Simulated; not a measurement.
Level of theory: DFT PBE, scalar-relativistic, plane waves, PAW. Settings: cutoff 420 eV, Γ-centred meshes spaced at most about 0.3 Å⁻¹ (2π included), Gaussian smearing. No spin polarisation.

These are static total energies at zero pressure.

Two relaxed structures of LaAgSO:

A.

```cif
data_structure
_symmetry_space_group_name_H-M 'P4/nmm:1'
_symmetry_Int_Tables_number 129
_cell_length_a 4.0890
_cell_length_b 4.0890
_cell_length_c 9.1042
_cell_angle_alpha 90.000
_cell_angle_beta 90.000
_cell_angle_gamma 90.000
_cell_volume 152.22
loop_
_atom_site_label
_atom_site_type_symbol
_atom_site_symmetry_multiplicity
_atom_site_Wyckoff_symbol
_atom_site_fract_x
_atom_site_fract_y
_atom_site_fract_z
_atom_site_occupancy
La1 La 2 c 0.50000 0.00000 0.13518 1
Ag1 Ag 2 b 0.00000 0.00000 0.50000 1
S1 S 2 c 0.50000 0.00000 0.69254 1
O1 O 2 a 0.00000 0.00000 0.00000 1
```

B.

```cif
data_structure
_symmetry_space_group_name_H-M 'R-3m:H'
_symmetry_Int_Tables_number 166
_cell_length_a 4.1353
_cell_length_b 4.1353
_cell_length_c 31.8123
_cell_angle_alpha 90.000
_cell_angle_beta 90.000
_cell_angle_gamma 120.000
_cell_volume 471.13
loop_
_atom_site_label
_atom_site_type_symbol
_atom_site_symmetry_multiplicity
_atom_site_Wyckoff_symbol
_atom_site_fract_x
_atom_site_fract_y
_atom_site_fract_z
_atom_site_occupancy
La1 La 6 c 0.33333 0.66667 0.28598 1
Ag1 Ag 6 c 0.00000 0.00000 0.19412 1
S1 S 6 c 0.00000 0.00000 0.10697 1
O1 O 6 c 0.66667 0.33333 0.02730 1
```

Problem. Which form is favoured at zero pressure, and by what margin per atom?

Solution. A is lower, by 18 meV/atom. A has space group P4/nmm (No. 129), 19.0 Å³/atom and a gap of 1.33 eV on its mesh; B has space group R-3m (No. 166), 19.6 Å³/atom and a gap of 1.57 eV. Counting O or S atoms around Ag and La (for each partner element, those within 1.25 times its shortest distance or 1.15 times the sum of covalent radii, where it is the nearest in units of that sum or under 1.3; a plus sign parts groups by distance over the sum of covalent radii), A has La 4+4+1, Ag 4 and B has La 7, Ag 4. The denser one is the lower, and pressure would at first widen the difference. Origin: A, reached from a cell as deposited in COD, among other starts; B, invented.

Kohn–Sham gaps at this level usually fall short of measured ones. Cells relaxed within their symmetry can be saddle points.
